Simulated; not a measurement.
Method: DFT PBE, scalar-relativistic, plane waves, PAW. Settings: cutoff 420 eV, Γ-centred meshes spaced at most about 0.3 Å⁻¹ (2π included), Gaussian smearing. No spin polarisation.

All energies are static (0 K, no zero-point motion).

Compare these two cells of NaCl, each relaxed at this level.

A.

```xyz
2
Lattice="0.0000 2.8478 2.8478 2.8478 0.0000 2.8478 2.8478 2.8478 0.0000" Properties=species:S:1:pos:R:3 pbc="T T T"
Na    0.0000    0.0000    0.0000
Cl    2.8478    2.8478    2.8478
```

B.

```xyz
4
Lattice="-1.8508 1.8508 6.8258 1.8508 -1.8508 6.8258 1.8508 1.8508 -6.8258" Properties=species:S:1:pos:R:3 pbc="T T T"
Na    0.0000    0.0000    0.5912
Na    0.0000    1.8508    4.0041
Cl    0.0000    0.0000    6.2346
Cl    1.8508    0.0000    2.8217
```

**Question.** Which is lower in energy, and by how much?

**Answer.** A is lower, by 81 meV/atom. A has the rock salt type, space group Fm-3m (No. 225), 23.1 Å³/atom and a gap of 5.00 eV on its mesh; B has space group I4_1md (No. 109), 23.4 Å³/atom and a gap of 4.43 eV. In A, Na has 6 Cl at 2.85 Å; Cl has 6 Na at 2.85 Å. In B, Na has 6 Cl at 2.87–2.90 Å; Cl is surrounded by 6 Na at 2.87–2.90 Å. Origin: A, reached from a measured cell (COD), among other starts; B, invented. Shaken at random and relaxed again, B came back. Checks on A: no imaginary mode on a 4×4×4 q mesh. Checks on B: no imaginary mode at Γ (other wave vectors untested).

Kohn–Sham gaps at this level usually fall short of measured ones.
